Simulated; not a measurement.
Input for the program (plane-wave DFT), HgO:

```yaml
crystal:
  lattice:
    - [0.0, 2.466883, 2.466883]
    - [2.466883, 0.0, 2.466883]
    - [2.466883, 2.466883, 0.0]
  atoms:
    - { symbol: Hg, position: [0.817, 0.243, 0.802] }
    - { symbol: O, position: [1.317, 0.743, 1.302] }
basis:
  ecutrho_ratio: 3
kpoints:
  mp_grid: { grid: [8, 8, 8] }
hamiltonian:
  xc: pbe
scf:
  occupations: { method: gaussian, width: 0.1 }
  mixing: { preconditioner: none }
  initial_density: { chi_scale: 0, normalization: atom }
  max_iter: 55
output:
  forces: true
  stress: true
  eigenvalues: true
```

Command:

```bash
dft run input.yaml --threads 1 --pin off --max-ram 1331MiB --backend cpu --events-out ev --progress --plain --runs-dir out
```

Output, shortened (HF is the Harris–Foulkes energy, dr2 the density residual in eV):

```text
Warning: basis.ecutrho_ratio = 3 (ecutrho = 1260 eV) is below the records' recommended 1680 eV
Pseudopotential: Hg, paw, valence charge 20, recommended cutoff 420 eV (normal)
Pseudopotential: O, paw, valence charge 6, recommended cutoff 420 eV (normal)
Crystal: 2 atoms, lattice volume = 30.024 Å³
Basis set: ecut = 420 eV, 561 PW (Γ), exchange–correlation on 48×48×48 points (8 copies of the dense FFT grid, shifted against one another)
Bands: 17, of which v1, the nominal top of the filled ones, is band 13 counted from 1 (12 counted from 0)
Symmetry: 48 space group operations
Space group: Fm-3m (ITA 225), of the structure as read, at distance tolerance 3.1e-5 Å
k-points: 29 of 512
Initial density: superposition of atomic densities
SCF iter   1: HF=-14380.298287 eV  Δρ=1.36e-1  dr2=6.84e0
SCF iter   2: HF=-14380.165360 eV  Δρ=1.59e-1  dr2=6.55e0
SCF iter   3: HF=-14378.683851 eV  Δρ=2.09e-2  dr2=7.22e-2
SCF iter   4: HF=-14378.667148 eV  Δρ=6.12e-3  dr2=9.21e-3
SCF iter   5: HF=-14378.664032 eV  Δρ=2.18e-3  dr2=9.21e-4
SCF iter   6: HF=-14378.663659 eV  Δρ=3.46e-4  dr2=9.20e-6
SCF iter   7: HF=-14378.663656 eV  Δρ=2.85e-5  dr2=3.33e-7
SCF iter   8: F=-14378.663656 eV  HF=-14378.663656 eV  Δρ=1.90e-6  dr2=6.04e-10
SCF 1 converged in 8 iterations: F = -14378.663656 eV  dr2 = 6.04e-10
SCF converged after 8 iterations
Free energy (F): -14378.663656 eV
E sigma→0 (E₀):  -14378.661768 eV
Entropy (-TS):   -0.003775 eV (-1.887 meV/atom)
Fermi energy:    12.274664 eV
--- Forces (eV/Å), atoms counted from 1 ---
  atom   1  Hg     0.00000000     0.00000000    -0.00000000
  atom   2  O      0.00000000     0.00000000    -0.00000000
--- Stress (GPa, compression-positive) ---
       -0.822829       0.000000      -0.000000
        0.000000      -0.822829       0.000000
       -0.000000       0.000000      -0.822829
  P = ⅓ Tr σ = -0.8228 GPa (-8.228 kbar)
```

These settings were drawn at random to show what each does; none of the numbers is a converged property of the crystal.

Timing: of two timed runs behind this (PBE single point; inputs of 2 atoms), the shorter took 0.89 s of wall time and the longer 1.7 s, on one thread (processor not recorded). The program was a development build.
